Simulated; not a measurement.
A plane-wave DFT run (scalar-relativistic PAW potentials unless the input names others): input and command.

```yaml
crystal:
  lattice:
    - [1.4624403269, -3.918101658, 0.0]
    - [1.4624403269, 3.918101658, 0.0]
    - [0.0, 0.0, 2.914289854]
  atoms:
    - { symbol: Cr, position: [0.8547325428, 0.1452674572, 0.25] }
    - { symbol: Cr, position: [0.1452674572, 0.8547325428, 0.75] }
    - { symbol: B, position: [0.5645653283, 0.4354346717, 0.25] }
    - { symbol: B, position: [0.4354346717, 0.5645653283, 0.75] }
basis:
  ecutwfc: 420
kpoints:
  mp_grid: { grid: [1, 1, 1] }
hamiltonian:
  xc: pbe
scf:
  occupations: { method: gaussian, width: 0.1 }
  max_iter: 100
output:
  forces: true
  eigenvalues: true
  stress: true
```

```bash
dft run input.yaml --threads 1 --pin off --max-ram 2560MiB --backend cpu --events-out ev --progress --plain --runs-dir out
```

Abridged log:
```
Basis set: ecut = 420 eV, 625 PW (Γ), exchange–correlation on 60×60×40 points (8 copies of the dense FFT grid, shifted against one another)
Bands: 21, of which v1, the nominal top of the filled ones, is band 17 counted from 1 (16 counted from 0)
Symmetry: 8 space group operations
k-points: 1
SCF iter   1: F=—  HF=-7064.225349 eV  |F-HF|=—  |Δ(HF+E_count)|=         —  Δρ=1.31e-1  dr2=3.53e0  ethr=1.77e-3  ⟨swp⟩=4.0  Hψ=79  notcnv=0
SCF iter   2: F=—  HF=-7063.682951 eV  |F-HF|=—  |Δ(HF+E_count)|=   5.42e-1  Δρ=9.95e-2  dr2=1.14e0  ethr=1.77e-3  ⟨swp⟩=2.0  Hψ=49  notcnv=0
SCF iter   3: F=—  HF=-7063.522972 eV  |F-HF|=—  |Δ(HF+E_count)|=   1.60e-1  Δρ=4.39e-2  dr2=5.33e-1  ethr=1.77e-3  ⟨swp⟩=2.0  Hψ=31  notcnv=0
SCF iter   4: F=—  HF=-7063.509600 eV  |F-HF|=—  |Δ(HF+E_count)|=   1.34e-2  Δρ=2.30e-2  dr2=1.46e-1  ethr=1.57e-3  ⟨swp⟩=1.0  Hψ=29  notcnv=0
SCF iter   5: F=—  HF=-7063.503348 eV  |F-HF|=—  |Δ(HF+E_count)|=   6.25e-3  Δρ=1.20e-2  dr2=5.34e-2  ethr=4.29e-4  ⟨swp⟩=2.0  Hψ=24  notcnv=0
SCF iter   6: F=—  HF=-7063.499649 eV  |F-HF|=—  |Δ(HF+E_count)|=   3.70e-3  Δρ=3.06e-3  dr2=3.74e-3  ethr=1.57e-4  ⟨swp⟩=1.0  Hψ=21  notcnv=0
SCF iter   7: F=—  HF=-7063.499262 eV  |F-HF|=—  |Δ(HF+E_count)|=   3.87e-4  Δρ=8.23e-4  dr2=2.53e-4  ethr=1.10e-5  ⟨swp⟩=2.0  Hψ=26  notcnv=0
SCF iter   8: F=—  HF=-7063.499231 eV  |F-HF|=—  |Δ(HF+E_count)|=   3.18e-5  Δρ=1.80e-4  dr2=6.31e-6  ethr=7.45e-7  ⟨swp⟩=2.0  Hψ=22  notcnv=0
SCF iter   9: F=—  HF=-7063.499382 eV  |F-HF|=—  |Δ(HF+E_count)|=   1.51e-4  Δρ=1.38e-4  dr2=3.88e-6  ethr=1.86e-8  ⟨swp⟩=2.0  Hψ=29  notcnv=0
SCF iter  10: F=-7063.499381 eV  HF=-7063.499381 eV  |F-HF|=7.96e-8  |Δ(HF+E_count)|=   3.46e-7  Δρ=2.12e-5  dr2=9.16e-8  ethr=2.94e-10  ⟨swp⟩=3.0  Hψ=68  notcnv=0
SCF 1 converged in 10 iterations: F = -7063.499381 eV  dr2 = 9.16e-8
SCF converged after 10 iterations
Free energy (F): -7063.499381 eV
Harris-Foulkes:  -7063.499381 eV  (|F-HF|=7.96e-8)
Internal energy: -7063.413168 eV  (E = F + TS)
E sigma→0 (E₀):  -7063.456275 eV
Entropy (-TS):   -0.086213 eV (-21.553 meV/atom)
Fermi energy:    18.161458 eV
--- Forces (eV/Å), atoms counted from 1 ---
  atom   1  Cr     0.00000000    -1.78304978     0.00000000
  atom   2  Cr     0.00000000     1.78304978     0.00000000
  atom   3  B      0.00000000     6.24419160     0.00000000
  atom   4  B      0.00000000    -6.24419160     0.00000000
--- Stress (GPa, compression-positive) ---
       42.305070       0.000000       0.000000
        0.000000     -23.793044       0.000000
        0.000000       0.000000      42.852100
  P = ⅓ Tr σ = 20.4547 GPa (204.547 kbar)
```

Q: What is wrong with this input?

A: The fault is one k-point for a small cell (kpoints.mp_grid.grid: [16, 16, 16] → [1, 1, 1], the first being the value of the sound run). Setting it back cures it. The run converged all the same, with an energy at zero smearing 1.5 eV/atom above the reference's, pressure 20.45 GPa, largest force 6.244 eV/Å, gap on the mesh 0.10 eV, so convergence alone doesn't show that an input is right. A reference run on usual settings, whose relaxation ended at this geometry, converged, and the end of its own relaxation has pressure 0.00 GPa, largest force 0.002 eV/Å, no gap on the mesh.

Time: 0.57 s on 1 thread of Arm Neoverse V1, with other jobs on the host, peak memory 0.25 GiB.